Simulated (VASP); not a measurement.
# Ti2O under changes of volume

One of the cells (11.828 Å³/atom); the others are scaled copies at fixed shape and fractional positions:

```
CELL_PARAMETERS angstrom
2.93873 0.00000 0.00000
-1.46937 2.54502 0.00000
0.00000 0.00000 4.74421
ATOMIC_POSITIONS crystal
Ti 0.33333 0.66667 0.72126
Ti 0.66667 0.33333 0.27874
O 0.00000 0.00000 0.00000
```

| Quantity | Value |
| --- | --- |
| Program | VASP 6.6.1 |
| Functional | PBE |
| Potentials or basis | VASP PAW PBE potentials, release 64 (Ti_sv, O) |
| Cutoff | 520 eV |
| k mesh | 10 × 10 × 6 |
| Occupations | fermi-dirac, width 0.05 eV |
| Spin | no spin polarisation |

| volume (Å³/atom) | energy over the lowest point (meV/atom) | pressure (GPa) | largest force (eV/Å) |
| --- | --- | --- | --- |
| 10.900 | ? | ? | ? |
| 11.132 | 75.52 | 22.3 | 1.074 |
| 11.364 | 46.98 | 16.9 | 1.069 |
| 11.828 | 11.34 | 7.7 | 1.050 |
| 12.059 | 2.93 | 3.7 | 1.036 |
| 12.291 | 0.00 | 0.1 | 1.020 |

**Question.** What does the run at 10.900 Å³/atom give?

**Answer.** Energy over the lowest point 112.24 meV/atom; pressure 28.2 GPa; largest force 1.074 eV/Å.

Worked out: A Birch-Murnaghan fit of order 3 (a polynomial in V^(-2/3)) to the other rows has its minimum at 12.31 Å³/atom, just outside them, with B0 = V·E''(V) = 182 GPa and B' = 4.1 at fixed shape and positions, which overstates the stiffness. It gives 112.19 meV/atom at 10.900 Å³/atom, against the run's 112.24, and -dE/dV = 28.3 GPa, against 28.2.

Energies are extrapolated to zero smearing.

Caveats: forces of over 1 eV/Å show positions far from the minimum, so gaps and moduli don't describe the material at rest.

Run times: 6 timed runs behind this (PBE equation of state; inputs of 3 atoms) took 33 to 44 s of wall time each (median 43 s), on one MPI rank of AMD EPYC 9R45 (Zen 5). Launch command: `mpirun -np 1 vasp_std > vasp.out`. The hosts were shared with other jobs, which can slow a run.
